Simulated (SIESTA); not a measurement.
## InAs under changes of volume

One of the cells (28.529 Å³/atom); the others are scaled copies at fixed shape and fractional positions:

```
In As
1.0
     4.31140    0.00000    0.00000
    -2.15570    3.73378    0.00000
     0.00000    0.00000    7.08879
In As
2 2
Cartesian
  0.0000 2.4892 0.0042
  2.1557 1.2446 3.5486
  0.0000 2.4892 2.6577
  2.1557 1.2446 6.2021
```

Measurements of this composition are mostly on another form, of space group No. 216.

- Program: SIESTA 5.4.2
- Functional: PBE
- Potentials or basis: PseudoDojo 0.4 standard (PBE files)
- Basis: TZP (energy shift 0.002 Ry; radii capped at 9.5 bohr)
- Grid cutoff: 500 Ry
- Energy shift: 0.002 Ry
- k mesh: 7 × 7 × 4
- Occupations: fermi-dirac, width 0.05 eV
- Spin: no spin polarisation

```tsv
volume (Å³/atom)	energy over the lowest point (meV/atom)	pressure (GPa)	largest force (eV/Å)
26.817	64.95	7.1	0.049
27.387	42.40	5.6	0.044
27.958	24.96	4.2	0.046
28.529	?	?	?
29.099	5.20	1.7	0.036
29.670	1.01	0.7	0.031
30.240	0.00	-0.2	0.031
```

What does the run at 28.529 Å³/atom give?

Energy over the lowest point 13.31 meV/atom; pressure 2.9 GPa; largest force 0.045 eV/Å.

Worked out: A Birch-Murnaghan fit of order 3 (a polynomial in V^(-2/3)) to the other rows has its minimum at 30.14 Å³/atom with B0 = V·E''(V) = 42 GPa and B' = 7.1 at fixed shape and positions, which overstates the stiffness. It gives 12.99 meV/atom at 28.529 Å³/atom, against the run's 13.31, and -dE/dV = 2.8 GPa, against 2.9.

Energies are extrapolated to zero smearing.

Caveats: semicore shells carry a single zeta, which can move pressures by several GPa and volumes by a few percent; the basis of atomic orbitals isn't converged, which shifts pressures, moduli and gaps.

Time and hardware: 7 timed runs behind this (PBE single point; inputs of 4 atoms) took 80 to 91 s of wall time each (median 83 s), on one thread of Arm Neoverse V2. Launch command of the longest: `siesta InAs.fdf > InAs.out 2>&1`. The hosts were shared with other jobs.
